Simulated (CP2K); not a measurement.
Crystal: GaN.

```
CELL_PARAMETERS angstrom
3.18693 0.00000 0.00000
1.59347 2.75996 0.00000
1.59347 0.91999 2.60212
ATOMIC_POSITIONS crystal
Ga 0.00000 0.00000 0.00000
N 0.25000 0.25000 0.25000
```

The cell is a database's computed one.

Program: CP2K 2026.2. Alike in all runs: no spin polarisation; cell as given; k mesh 10 × 10 × 10; smearing fermi-dirac 0.05 eV.

**Question.** Order these runs on this cell by their band gap on the k mesh, lowest first.
A. level PBE; potentials or basis POTENTIAL_UZH Ga GTH-PBE-q13, N GTH-PBE-q5; TZVP-MOLOPT-PBE-GTH basis; EPS_DEFAULT 1.0E-10; NGRIDS 4; CUTOFF of the grids 450 Ry
B. level LDA; potentials or basis POTENTIAL_UZH Ga GTH-PBE-q13, N GTH-PBE-q5; TZVP-MOLOPT-PBE-GTH basis; EPS_DEFAULT 1.0E-9; NGRIDS 4; CUTOFF of the grids 675 Ry
C. level r2SCAN; potentials or basis POTENTIAL_UZH Ga GTH-SCAN-q13, N GTH-SCAN-q5; TZVP-MOLOPT-SCAN-GTH basis; EPS_DEFAULT 1.0E-9; NGRIDS 5; CUTOFF of the grids 675 Ry; points a segment of the path (NPOINTS) 10; bands added on the path 4

**Answer.** B (1.52 eV), A (1.69 eV), C (2.02 eV).

Caveats: the basis of atomic orbitals isn't converged, which shifts pressures, moduli and gaps; the run breaks the cell's symmetry a little (some runs).

A k mesh can miss the band edges.

Not every run made on this cell is shown here.

Wall time of the runs with 2 atoms in the input: LDA single point, 91 s on one thread of Arm Neoverse V1; PBE single point, 97 s on one thread of Arm Neoverse V2; r2SCAN band structure, 7.6 min on one thread of AMD EPYC 7571. Launch command of the longest: `OMP_NUM_THREADS=1 cp2k.psmp -i gan_bands.inp -o gan_bands.out`. Each time covers all that its run computed. The hosts were shared with other jobs.
